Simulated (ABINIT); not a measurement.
# TaC (Fm-3m) in ABINIT: further runs

Aim: see how the results for TaC move with the level of theory and the settings. Levels: BP86, BLYP, HCTH407. Tasks: band structure, equation of state.

Program: ABINIT 10.8.3 (patched build). These are calculated values, not measurements. Logs are shortened: lines on timing, memory, paths and dates and some standing lists are left out, and cuts for length are marked. The log counts tension as positive stress, the text compression.

## (1) The crystal as given

It takes space group Fm-3m (No. 225, cubic). The conventional cell has a = 4.446 Å, b = 4.446 Å, c = 4.446 Å, α = 90.00°, β = 90.00°, γ = 90.00°. Around Ta (site symmetry m-3m) lie 6 C at 2.22 Å. C (site symmetry m-3m) is surrounded by 6 Ta at 2.22 Å.

## (2) Band structure, BP86, spin-orbit coupling, no magnetisation

Input file run.abi:

```
# Datasets: ground state, then fixed potential
ndtset 2

# Pseudopotentials
pp_dirpath "./"
pseudos "Ta.GGA_PBE-JTH.xml, C.GGA_PBE-JTH.xml"

# Structure
acell 3.1437967492 3.1437967492 3.1437967492 Angstrom
rprim
     0.0000000000     0.7071067812     0.7071067812
     0.7071067812     0.0000000000     0.7071067812
     0.7071067812     0.7071067812     0.0000000000
ntypat 2
znucl 73 6
natom 2
typat 1 2
xred
     0.0000000000     0.0000000000     0.0000000000
     0.5000000000     0.5000000000     0.5000000000

# Plane-wave basis
ecut 20.0
pawecutdg 40.0

# Exchange and correlation
ixc -106132

# Bands and occupations
occopt 3
tsmear 0.00183747

# Spin
nspinor 2
nspden 1
pawspnorb 1

# SCF cycle
nstep 100

# Output
iomode 3
prtwf 0
prteig 0
prtebands 0
prtden1 1

# Dataset 1
kptopt1 4
ngkpt1 10 10 10
nshiftk1 1
shiftk1 0.0 0.0 0.0
nband1 26
tolvrs1 1.0e-9

# Dataset 2: bands along G-X-W-K-G-L-U-W-L-K
iscf2 -2
getden2 1
nband2 34
nbdbuf2 2
tolwfr2 1.0e-12
kptopt2 -9
ndivsm2 8
prteig2 1
kptbounds2
     0.0000000000     0.0000000000     0.0000000000
     0.5000000000     0.0000000000     0.5000000000
     0.5000000000     0.2500000000     0.7500000000
     0.3750000000     0.3750000000     0.7500000000
     0.0000000000     0.0000000000     0.0000000000
     0.5000000000     0.5000000000     0.5000000000
     0.6250000000     0.2500000000     0.6250000000
     0.5000000000     0.2500000000     0.7500000000
     0.5000000000     0.5000000000     0.5000000000
     0.3750000000     0.3750000000     0.7500000000
```

Potentials or basis: JTH PAW PBE v2.0.

Run with:

```bash
$ abinit run.abi > log 2>&1
```

run.abo:

```text
.Version 10.8.3 of ABINIT
 DATASET    1 : space group F4 3 2 (#209); Bravais cF (face-center cubic)
================================================================================
 Values of the parameters that define the memory need for DATASET  1.
     intxc =       0    ionmov =       0      iscf =      17    lmnmax =      18
     lnmax =       6     mgfft =      24  mpssoang =       3    mqgrid =    3001
     natom =       2  nloc_mem =       2    nspden =       1   nspinor =       2
    nsppol =       1      nsym =      24    n1xccc =       1    ntypat =       2
    occopt =       3   xclevel =       2
       mpw =         644          nfft =       13824          nkpt =          55
 PAW method is used; the additional fine FFT grid is defined by:
   mgfftf=        36    nfftf =     46656
================================================================================
================================================================================

 DATASET    2 : space group F4 3 2 (#209); Bravais cF (face-center cubic)
================================================================================
 Values of the parameters that define the memory need for DATASET  2.
     intxc =       0    ionmov =       0      iscf =      -2    lmnmax =      18
     lnmax =       6     mgfft =      24  mpssoang =       3    mqgrid =    3001
     natom =       2  nloc_mem =       2    nspden =       1   nspinor =       2
    nsppol =       1      nsym =      24    n1xccc =       1    ntypat =       2
    occopt =       3   xclevel =       2
       mpw =         648          nfft =       13824          nkpt =         139
 PAW method is used; the additional fine FFT grid is defined by:
   mgfftf=        36    nfftf =     46656
================================================================================
================================================================================

--------------------------------------------------------------------------------
------------- Echo of variables that govern the present computation ------------
--------------------------------------------------------------------------------
 -outvars: echo values of preprocessed input variables --------
            acell      5.9409148515E+00  5.9409148515E+00  5.9409148515E+00 Bohr
              amu      1.80947900E+02  1.20110000E+01
             ecut      2.00000000E+01 Hartree
           getden1          0
           getden2          1
             iscf1         17
             iscf2         -2
                       outvar_i_n : Printing only first  50 k-points.
              ixc     -106132
           jdtset        1    2
                       outvar_i_n : Printing only first  50 k-points.
           kptopt1          4
           kptopt2         -9
         kptrlatt       10    0    0      0   10    0      0    0   10
          kptrlen1     5.94091485E+01
          kptrlen2     3.00000000E+01
            natom           2
            nband1         26
            nband2         34
           nbdbuf1          0
           nbdbuf2          2
           ndtset           2
           ndivsm1          0
           ndivsm2          8
            ngfft          24      24      24
          ngfftdg          36      36      36
             nkpt1         55
             nkpt2        139
          nspinor           2
            nstep         100
             nsym          24
           ntypat           2
                       prtocc : prtvol=0, do not print more k-points.
           occopt           3
        pawcpxocc           2
        pawecutdg      4.00000000E+01 Hartree
        pawspnorb           1
         pawxcdev           0
        prtebands           0
           prteig1          0
           prteig2          1
            prtwf           0
            rprim      0.0000000000E+00  7.0710678120E-01  7.0710678120E-01
[... 256 lines left out ...]

 getcut: wavevector=  0.0000  0.0000  0.0000  ngfft=  36  36  36
         ecut(hartree)=     40.000   => boxcut(ratio)=   2.12840
--------------------------------------------------------------------------------

================================================================================
 Non-SCF case, kpt    1 (  0.00000  0.00000  0.00000), residuals and eigenvalues=
  5.80E-13  9.00E-13  3.94E-13  6.44E-13  2.46E-13  7.39E-13  1.98E-13  4.07E-13
  5.71E-13  6.24E-13  1.96E-13  7.93E-13  2.49E-13  4.57E-13  5.01E-13  8.19E-13
  4.93E-13  6.96E-13  8.79E-13  9.93E-13  2.05E-13  4.02E-13  2.91E-13  4.35E-13
  2.69E-13  8.16E-13  4.41E-13  5.09E-13  6.46E-14  9.44E-13  6.83E-13  5.79E-13
  9.28E-09  3.01E-08
 -2.3513E+00 -2.3513E+00 -1.3091E+00 -1.3091E+00 -1.0173E+00 -1.0173E+00
 -1.0173E+00 -1.0173E+00 -3.6368E-01 -3.6368E-01  1.2524E-01  1.2524E-01
  1.2524E-01  1.2524E-01  1.3907E-01  1.3907E-01  1.5762E-01  1.5762E-01
  1.6569E-01  1.6569E-01  1.6569E-01  1.6569E-01  2.0548E-01  2.0548E-01
  2.0548E-01  2.0548E-01  4.2582E-01  4.2582E-01  5.5783E-01  5.5783E-01
[... 1643 lines left out ...]
  4.2708E-01  4.2708E-01  5.7470E-01  5.7470E-01  6.3085E-01  6.3085E-01
  6.9893E-01  6.9893E-01  8.3598E-01  8.3598E-01
 Non-SCF case, kpt  139 (  0.37500  0.37500  0.75000), residuals and eigenvalues=
  4.20E-13  4.70E-13  2.02E-13  7.08E-13  3.77E-13  5.73E-13  3.20E-13  5.20E-13
  3.05E-13  6.01E-13  2.07E-13  7.44E-13  2.06E-13  4.94E-13  4.96E-13  6.29E-13
  6.77E-13  9.04E-13  1.30E-13  6.42E-13  2.31E-13  6.34E-13  4.91E-13  7.46E-13
  7.11E-13  7.79E-13  6.17E-13  5.56E-13  3.67E-13  9.10E-13  8.19E-13  9.21E-13
  1.35E-08  5.16E-07
 -2.3490E+00 -2.3490E+00 -1.3176E+00 -1.3176E+00 -1.0397E+00 -1.0397E+00
 -1.0303E+00 -1.0303E+00 -2.5925E-01 -2.5925E-01 -3.6998E-02 -3.6998E-02
  3.2431E-03  3.2431E-03  4.0713E-02  4.0713E-02  1.5845E-01  1.5845E-01
  2.9342E-01  2.9342E-01  3.2688E-01  3.2688E-01  4.1272E-01  4.1272E-01
  4.1626E-01  4.1626E-01  5.6727E-01  5.6727E-01  6.3063E-01  6.3063E-01
  7.1024E-01  7.1024E-01  8.4486E-01  8.4486E-01

--- !ResultsGS
iteration_state: {dtset: 2, }
comment   : Summary of ground state results
lattice_vectors:
- [  0.0000000,   4.2008612,   4.2008612, ]
- [  4.2008612,   0.0000000,   4.2008612, ]
- [  4.2008612,   4.2008612,   0.0000000, ]
lattice_lengths: [   5.94091,    5.94091,    5.94091, ]
lattice_angles: [ 60.000,  60.000,  60.000, ] # degrees, (23, 13, 12)
lattice_volume:   1.4826717E+02
convergence: {deltae:  0.000E+00, res2:  0.000E+00, residm:  9.996E-13, diffor:  0.000E+00, }
etotal    :  -6.48590294E+01
entropy   :   0.00000000E+00
fermie    :   1.77776338E-01
cartesian_stress_tensor: null
pressure_GPa: null
xred      :
- [  0.0000E+00,   0.0000E+00,   0.0000E+00, Ta]
- [  5.0000E-01,   5.0000E-01,   5.0000E-01,  C]
cartesian_forces: null
force_length_stats: {min: null, max: null, mean: null, }
...

 Integrated electronic density in atomic spheres:
 ------------------------------------------------
 Atom  Sphere_radius  Integrated_density
    1        2.41973         10.73399633
    2        1.50737          2.50811042

================================================================================

 ----iterations are completed or convergence reached----

 Mean square residual over all n,k,spin=   50.756E-14; max=  99.963E-14
 reduced coordinates (array xred) for    2 atoms
       0.000000000000      0.000000000000      0.000000000000
       0.500000000000      0.500000000000      0.500000000000

 cartesian coordinates (angstrom) at end:
    1      0.00000000000000     0.00000000000000     0.00000000000000
    2      2.22300000007384     2.22300000007384     2.22300000007384
 length scales=  5.940914851507  5.940914851507  5.940914851507 bohr
              =  3.143796749200  3.143796749200  3.143796749200 angstroms
 Eigenvalues (hartree) for nkpt= 139  k points:
 kpt#   1, nband= 34, wtk=  1.00000, kpt=  0.0000  0.0000  0.0000 (reduced coord)
  -2.35129   -2.35129   -1.30915   -1.30915   -1.01733   -1.01733   -1.01733   -1.01733
  -0.36368   -0.36368    0.12524    0.12524    0.12524    0.12524    0.13907    0.13907
   0.15762    0.15762    0.16569    0.16569    0.16569    0.16569    0.20548    0.20548
   0.20548    0.20548    0.42582    0.42582    0.55783    0.55783    1.05933    1.05933
   1.05933    1.05933
 kpt#   2, nband= 34, wtk=  1.00000, kpt=  0.0217  0.0000  0.0217 (reduced coord)
  -2.35128   -2.35128   -1.30919   -1.30919   -1.01746   -1.01746   -1.01739   -1.01739
  -0.36302   -0.36302    0.12276    0.12276    0.12407    0.12407    0.13674    0.13674
   0.14966    0.14966    0.16509    0.16509    0.16927    0.16927    0.20577    0.20577
   0.21732    0.21732    0.42716    0.42716    0.55951    0.55951    1.04398    1.04398
   1.05630    1.05630
 kpt#   3, nband= 34, wtk=  1.00000, kpt=  0.0435  0.0000  0.0435 (reduced coord)
  -2.35125   -2.35125   -1.30931   -1.30931   -1.01784   -1.01784   -1.01755   -1.01755
  -0.36103   -0.36103    0.11673    0.11673    0.12077    0.12077    0.12916    0.12916
   0.13194    0.13194    0.17245    0.17245    0.17764    0.17764    0.20666    0.20666
   0.23882    0.23882    0.43125    0.43125    0.56451    0.56451    1.01778    1.01778
[... 803 lines left out ...]
   0.44039    0.44039    0.57703    0.57703    0.62945    0.62945    0.69282    0.69282
   0.81903    0.81903
 kpt# 138, nband= 34, wtk=  1.00000, kpt=  0.3839  0.3839  0.7321 (reduced coord)
  -2.34905   -2.34905   -1.31757   -1.31757   -1.03963   -1.03963   -1.03010   -1.03010
  -0.25553   -0.25553   -0.04414   -0.04414    0.00177    0.00177    0.03472    0.03472
   0.16700    0.16700    0.28925    0.28925    0.32502    0.32502    0.41389    0.41389
   0.42708    0.42708    0.57470    0.57470    0.63085    0.63085    0.69893    0.69893
   0.83598    0.83598
 kpt# 139, nband= 34, wtk=  1.00000, kpt=  0.3750  0.3750  0.7500 (reduced coord)
  -2.34903   -2.34903   -1.31764   -1.31764   -1.03970   -1.03970   -1.03028   -1.03028
  -0.25925   -0.25925   -0.03700   -0.03700    0.00324    0.00324    0.04071    0.04071
   0.15845    0.15845    0.29342    0.29342    0.32688    0.32688    0.41272    0.41272
   0.41626    0.41626    0.56727    0.56727    0.63063    0.63063    0.71024    0.71024
   0.84486    0.84486

== END DATASET(S) ==============================================================
================================================================================

 -outvars: echo values of variables after computation  --------
            acell      5.9409148515E+00  5.9409148515E+00  5.9409148515E+00 Bohr
           etotal1    -6.4859029356E+01
            fcart1    -0.0000000000E+00 -0.0000000000E+00 -0.0000000000E+00
                      -0.0000000000E+00 -0.0000000000E+00 -0.0000000000E+00
            rprim      0.0000000000E+00  7.0710678120E-01  7.0710678120E-01
                       7.0710678120E-01  0.0000000000E+00  7.0710678120E-01
                       7.0710678120E-01  7.0710678120E-01  0.0000000000E+00
           strten1    -2.7951539227E-04 -2.7951539227E-04 -2.7951539227E-04
                       0.0000000000E+00  0.0000000000E+00  0.0000000000E+00
           xangst      0.0000000000E+00  0.0000000000E+00  0.0000000000E+00
                       2.2230000001E+00  2.2230000001E+00  2.2230000001E+00
             xred      0.0000000000E+00  0.0000000000E+00  0.0000000000E+00
                       5.0000000000E-01  5.0000000000E-01  5.0000000000E-01
 Calculation completed.
```

It took 3.5 min on 1 thread of Arm Neoverse V1, shared host; peak memory 0.18 GiB.

What came out:

| Quantity | Value |
| --- | --- |
| Free energy | -1764.9041 eV |
| Pressure | 8.2 GPa |
| Band gap on the k mesh | none (metal or under the smearing width) |
| Valence electrons inside the program's atomic spheres | Ta 10.73; C 2.51 |

Levels at the corners of the path, in eV from the Fermi level:
```tsv
point	band 13	band 14	band 15	band 16	band 17	band 18	band 19	band 20
Γ	-1.43	-1.43	-1.05	-1.05	-0.55	-0.55	-0.33	-0.33
X	-4.47	-4.47	-1.81	-1.81	-1.42	-1.42	2.63	2.63
W	-5.13	-5.13	-4.60	-4.60	1.67	1.67	1.71	1.71
K	-4.75	-4.75	-3.73	-3.73	-0.53	-0.53	3.15	3.15
Γ	-1.43	-1.43	-1.05	-1.05	-0.55	-0.55	-0.33	-0.33
L	-5.50	-5.50	-5.38	-5.38	2.71	2.71	2.74	2.74
U	-4.75	-4.75	-3.73	-3.73	-0.53	-0.53	3.15	3.15
W	-5.13	-5.13	-4.60	-4.60	1.67	1.67	1.71	1.71
L	-5.50	-5.50	-5.38	-5.38	2.71	2.71	2.74	2.74
K	-4.75	-4.75	-3.73	-3.73	-0.53	-0.53	3.15	3.15
```

Caveat: the PAW data sets were made with another functional, which shifts forces and pressure a little.

## (3) Equation of state, BLYP

Input file run.abi:

```
# Datasets: one volume each
ndtset 7
getwfk -1
scalecart1 3*0.9795861087
scalecart2 3*0.9864848297
scalecart3 3*0.9932883884
scalecart4 3*1.0000000000
scalecart5 3*1.0066227096
scalecart6 3*1.0131594038
scalecart7 3*1.0196128224

# Pseudopotentials
pp_dirpath "./"
pseudos "Ta.GGA_PBE-JTH.xml, C.GGA_PBE-JTH.xml"

# Structure
acell 3*1.0
rprim
     0.0000000000     4.2008611750     4.2008611750
     4.2008611750     0.0000000000     4.2008611750
     4.2008611750     4.2008611750     0.0000000000
ntypat 2
znucl 73 6
natom 2
typat 1 2
xred
     0.0000000000     0.0000000000     0.0000000000
     0.5000000000     0.5000000000     0.5000000000

# Plane-wave basis
ecut 20.0
pawecutdg 40.0

# k points
kptopt 1
ngkpt 10 10 10
nshiftk 1
shiftk 0.0 0.0 0.0

# Exchange and correlation
ixc -106131

# Bands and occupations
nband 13
occopt 3
tsmear 0.05 eV

# SCF cycle
nstep 100
tolvrs 1.0e-9

# Output
iomode 3
prtwf 1
prtden 0
prteig 0
prtebands 0
```

Potentials or basis: JTH PAW PBE v2.0.

Run with:

```bash
$ abinit run.abi > log 2>&1
```

Run time: 89 s. Hardware: 1 thread of Arm Neoverse V1, shared host; peak memory 0.14 GiB.

The run converged. Its results:

```yaml
Equilibrium_volume: 11.58 Å³/atom
Bulk_modulus: 286 GPa
Pressure_derivative_of_the_bulk_modulus: 4.7
```

Energy against volume, from the lowest point:
```csv
volume (Å³/atom),energy (meV/atom)
10.326,150.83
10.546,98.41
10.766,58.66
10.985,29.91
11.205,11.31
11.425,1.56
11.645,0.00
```

Caveat: pressures at fixed basis lie under the slope of the energies; the PAW data sets were made with another functional, which shifts forces and pressure a little. BLYP gives volumes clearly too large for solids.

(Part 1 of 2 ends here.)
